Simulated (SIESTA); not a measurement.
PdPt under changes of volume

One of the cells (15.117 Å³/atom); the others are scaled copies at fixed shape and fractional positions:

```
Pt Pd
1.0
     1.38340    0.79871    4.56037
    -1.38340    0.79871    4.56037
     0.00000   -1.59741    4.56037
Pt Pd
1 1
Direct
  0.50000 0.50000 0.50000
  0.00000 0.00000 0.00000
```

The cell comes from a database or a generator and needn't be the stable form of this composition.

- Program: SIESTA 5.4.2
- Functional: LDA
- Potentials or basis: PseudoDojo 0.4 standard (LDA files)
- Basis: DZP (energy shift 0.003 Ry; two zetas on semicore shells)
- Grid cutoff: 800 Ry
- Energy shift: 0.003 Ry
- k mesh: 11 × 11 × 11
- Occupations: fermi-dirac, width 0.05 eV
- Spin: no spin polarisation

```tsv
volume (Å³/atom)	energy over the lowest point (meV/atom)	pressure (GPa)
14.210	?	?
14.512	0.00	0.5
14.814	4.63	-4.9
15.117	18.77	-9.6
15.419	41.06	-13.7
15.721	70.56	-17.2
16.024	106.37	-20.3
```

Task: What does the run at 14.210 Å³/atom give?

Result: Energy over the lowest point 6.42 meV/atom; pressure 6.7 GPa.

Worked out: A Birch-Murnaghan fit of order 3 (a polynomial in V^(-2/3)) to the other rows has its minimum at 14.53 Å³/atom with B0 = V·E''(V) = 274 GPa and B' = 5.5 at fixed shape and positions, which overstates the stiffness. It gives 6.18 meV/atom at 14.210 Å³/atom, against the run's 6.42, and -dE/dV = 6.4 GPa, against 6.7.

Energies are extrapolated to zero smearing.

Caveats: short orbitals over semicore shells can move pressures by several GPa; the basis of atomic orbitals isn't converged, which shifts pressures, moduli and gaps.

Run times: 7 timed runs behind this (LDA single point; inputs of 2 atoms) took 2.7 to 3.1 min of wall time each (median 2.9 min), on one thread of Intel Xeon 6975P-C (Granite Rapids). Launch command of the longest: `siesta < PdPt.fdf > PdPt.out 2>&1`. The hosts were shared with other jobs, which can slow a run.
